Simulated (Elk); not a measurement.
**CaS: Kohn–Sham core eigenvalues**

```yaml
crystal:
  lattice:
    - [0.00000, 2.85237, 2.85237]
    - [2.85237, 0.00000, 2.85237]
    - [2.85237, 2.85237, 0.00000]
  atoms:
    - { symbol: Ca, position: [0.00000, 0.00000, 0.00000] }
    - { symbol: S, position: [0.50000, 0.50000, 0.50000] }
```

Atoms are numbered in the order listed.

The cell is the one relaxed in the Materials Project (mp-1672), not relaxed further here; entries there can be hypothetical.

Theory: Elk 11.2.3 with local patches, DFT, PBE, all-electron APW+lo, Dirac cores, scalar-relativistic bands.

The runs use a Γ-centred 8×8×8 k mesh, Fermi–Dirac smearing of 0.0136 eV, R·Kmax = 8 on the mean sphere radius, lmax = 10, no spin polarisation; local orbitals for empty d or f shells were added to the species files; no run of a second program bears this one out, and levels, gaps and moments can depend on Elk's basis and start.

Levels are Kohn–Sham eigenvalues in eV below the valence-band top. Cores are solved by the Dirac equation on point nuclei, without Breit or QED terms; the bands are scalar-relativistic. These are initial-state values: measured binding energies are usually larger (except deep s levels of the heaviest atoms), while splittings and shifts carry over better.

Ca1 (sphere radius 2.40 bohr, 18.17 e inside): 1s 3941.0, 2s 406.23, 2p1/2 329.07, 2p3/2 325.38

**Question.** List the core levels of S2.

**Answer.** 1s 2397.3, 2s 203.49, 2p1/2 149.10, 2p3/2 147.84.

**Question.** What are the spin–orbit splittings of the core shells of S2?

**Answer.** 2p 1.3 eV.

Shifts from these values (positive: deeper below the valence-band top) under changes of the run:

| change | Ca1 1s (eV) | Ca1 2p3/2 (eV) | S2 1s (eV) | S2 2p3/2 (eV) |
| --- | --- | --- | --- | --- |
| volume scaled by 0.94 | -0.28 | -0.28 | -0.02 | +0.01 |
| volume scaled by 0.98 | -0.09 | -0.09 | -0.01 | 0.00 |
| volume scaled by 1.01 | +0.05 | +0.04 | 0.00 | 0.00 |
| volume scaled by 1.04 | +0.18 | +0.18 | +0.02 | 0.00 |
| volume scaled by 0.96 | -0.18 | -0.18 | -0.02 | 0.00 |
| volume scaled by 0.99 | -0.05 | -0.05 | 0.00 | 0.00 |
| volume scaled by 1.02 | +0.09 | +0.09 | +0.01 | 0.00 |
| volume scaled by 1.06 | +0.27 | +0.26 | +0.03 | 0.00 |

Run times: 9 timed runs behind this (inputs of 2 atoms) took 15 to 32 s of wall time each (median 16 s), on one thread of Intel Xeon 6975P-C (Granite Rapids). Launch command: `OMP_NUM_THREADS=1 elk`. The hosts were shared with other jobs, which can slow a run.
